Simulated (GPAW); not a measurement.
Runs of GPAW 26.7.0 on CuO (Tenorite). Symmetry: C2/c, No. 15, monoclinic system. Conventional cell: a = 4.684 Å, b = 3.423 Å, c = 5.129 Å, α = 90.00°, β = 99.54°, γ = 90.00°. Cu (site symmetry -1) is surrounded by 4 O at 1.95 to 1.96 Å. Around O (site symmetry 2) lie 4 Cu at 1.95 to 1.96 Å. 

```tsv
task	level	potentials or basis	U	cell	k mesh	cutoff (eV)	smearing	kernel	eta	response ecut	scissors	response k mesh	gap on the mesh (eV)	pressure (GPa)	largest force (eV/Å)
optical spectrum	LDA+U	the program's PAW data sets (release 1.2.1) made for this functional, pw	Cu d U = 8 eV	volume scaled by 0.92	8 × 8 × 5	600	fermi-dirac 0.05 eV	LR0.2	0.1 eV	50 eV	0 eV	10 × 10 × 6	none	-	-
eps q	LDA+U	the program's PAW data sets (release 1.2.1) made for this functional, pw	Cu d U = 8 eV	volume scaled by 0.92	8 × 8 × 5	600	fermi-dirac 0.05 eV	RPA	-	60 eV	-	8 × 8 × 5	none	-	-
eps q	LDA+U	the program's PAW data sets (release 1.2.1) made for this functional, pw	Cu d U = 1 eV	as given	8 × 8 × 4	650	fermi-dirac 0.05 eV	RPA	-	50 eV	-	8 × 8 × 4	none	-	-
single point	PBEsol+U	PAW data sets generated in the run's folder for this functional, pw	Cu d U = 4.5 eV	as given	8 × 8 × 4	650	fermi-dirac 0.01 eV	-	-	-	-	-	none	-3.4	0.18
single point	LDA+U	the program's PAW data sets (release 1.2.1) made for this functional, pw	Cu d U = 8 eV	volume scaled by 0.92	8 × 8 × 5	600	fermi-dirac 0.01 eV	-	-	-	-	-	none	1.2	0.08
single point	LDA+U	the program's PAW data sets (release 1.2.1) made for this functional, pw	Cu d U = 1 eV	as given	8 × 8 × 4	650	fermi-dirac 0.01 eV	-	-	-	-	-	none	(a)	(b)
```

Alike in all rows: no spin polarisation.

Problem. Estimate the missing entries.

Solution. (a) -10.5; (b) 0.39.

Caveats: the run has no spin polarisation; U without spin polarisation on a metal has little footing; response on these states lacks terms of the Hamiltonian (some runs); with this Cu data set, volumes or pressures lay over 1.5 % or 2 GPa off other programs in two to four cells of ten (some runs); the cutoff is short for stress and forces, so pressures can be off by a GPa or more (some runs); the intraband term hangs on this k mesh (some runs); the long-wavelength limit can be off by several per cent where d states take part (some runs).

A gap of «none» marks a metal or a gap under the smearing width.

Runs at the PBE level aren't shown here.

Time and hardware: 6 timed runs behind this (inputs of 4 atoms) took 2.3 to 12 min of wall time each (median 6.4 min), on one thread of Arm Neoverse V1. For example: LDA+U single point (2 runs), 2.3 to 2.7 min each; PBEsol+U single point, 2.7 min. The times give a sense of scale, and aren't a controlled comparison. The hosts were shared with other jobs.
